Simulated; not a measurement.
A run of the program is set up as follows.

input.yaml

```yaml
crystal:
  lattice:
    - [1.6170930752, 0.9336291223, 4.800592584]
    - [-1.6170930752, 0.9336291223, 4.800592584]
    - [0.0, -1.8672582446, 4.800592584]
  atoms:
    - { symbol: Sn, position: [0.5, 0.5, 0.5] }
    - { symbol: O, position: [0.76283, 0.76283, 0.76283] }
    - { symbol: O, position: [0.23717, 0.23717, 0.23717] }
hamiltonian:
  xc: pbe
  pseudopotentials: { kind: paw }
kpoints:
  mp_grid: { grid: [10, 10, 10] }
scf:
  occupations: { method: fermi_dirac, width: 0.05 }
output:
  forces: true
  stress: true
  eigenvalues: true
  write_density: true
  write_potential: true
  elf: true
  volumetric_format: npy
relax:
  f_tol: 0.01
  max_steps: 40
  cell: { stress_tol: 0.05, p_target: 20.0 }
```

Potentials or basis: built-in PAW.

Launch:

```console
$ dft run input.yaml --threads 2 --pin off --max-ram 5632MiB --backend cpu --events-out ev --progress --plain --runs-dir out
```

What does it give for the band gap on the k mesh?

0.73 eV, indirect (least direct gap 2.20 eV).

What does it give for the relaxed volume?

10.39 Å³/atom.

Predict the space group after relaxing (to 0.05 Å).

Fm-3m (No. 225).

Final structure:
```xyz
3
Lattice="1.7662 1.0197 2.8857 -1.7662 1.0197 2.8857 0.0000 -2.0395 2.8857" Properties=species:S:1:pos:R:3 pbc="T T T"
Sn    0.0000    0.0000    4.3285
O     0.0000    0.0000    6.4926
O     0.0000    0.0000    2.1644
```

Caveat: the volume moved by over 15 %; the plane-wave basis is chosen anew once the cell has moved, so the energies of steps on either side of that aren't comparable; the pressure holds a Pulay correction of +1.1 GPa for the finite cutoff; spin-orbit coupling is left out, which moves the levels of the heavy elements. PBE gaps usually lie below the measured ones, often by a third to a half.

The PBE cell relaxation behind this (3 atoms in its input) took 54 s (wall time) on 2 threads of Arm Neoverse V1, with a peak memory of 0.38 GiB. The host was shared, so the time is rough. The program was a development build.
